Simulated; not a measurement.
**Straining HfS**

Level of theory: DFT PBE, scalar-relativistic, plane waves, PAW. Run with 420 eV cutoff, 15×15×12 k-mesh, Gaussian smearing of 0.10 eV, no spin polarisation.

Starting point, cell and atoms relaxed:

```xyz
2
Lattice="3.3981 0.0000 0.0000 -1.6990 2.9428 0.0000 0.0000 0.0000 3.4519" Properties=species:S:1:pos:R:3 pbc="T T T"
Hf    0.0000    0.0000    0.0000
S     1.6990    0.9809    1.7259
```

Deformation: shear that moves c along a by the strain times its height over the a-b plane, the cell held and the atoms relaxed, all within the symmetry that the strain leaves. Energies are extrapolated to zero smearing.

Spin–orbit coupling is left out, which can shift energies with elements as heavy as these.

| strain (%) | ΔE (meV/atom) | a (Å) | b (Å) | c (Å) |
| --- | --- | --- | --- | --- |
| +0.0 | 0.0 | 3.398 | 3.398 | 3.452 |
| +1.0 | 0.7 | 3.398 | 3.398 | 3.452 |
| +2.0 | 3.0 | 3.398 | 3.398 | 3.453 |
| +3.0 | 6.7 | 3.398 | 3.398 | 3.453 |
| +4.0 | 11.8 | 3.398 | 3.398 | 3.455 |
| +6.0 | 26.5 | 3.398 | 3.398 | 3.458 |

Task: What stiffness (1/V) d²E/dε² at zero strain does a cubic fit over all points give?

Result: A cubic fit gives (1/V) d²E/dε² = 139 GPa at zero strain (the shear constant for this plane and direction).

Wall time of the runs with 2 atoms in the input, where recorded: PBE single point, 16 s; PBE relaxation (5 runs), 78 s to 2 min each. They ran on one thread (processor not recorded). Each time covers all that its run computed. The program was a development build.
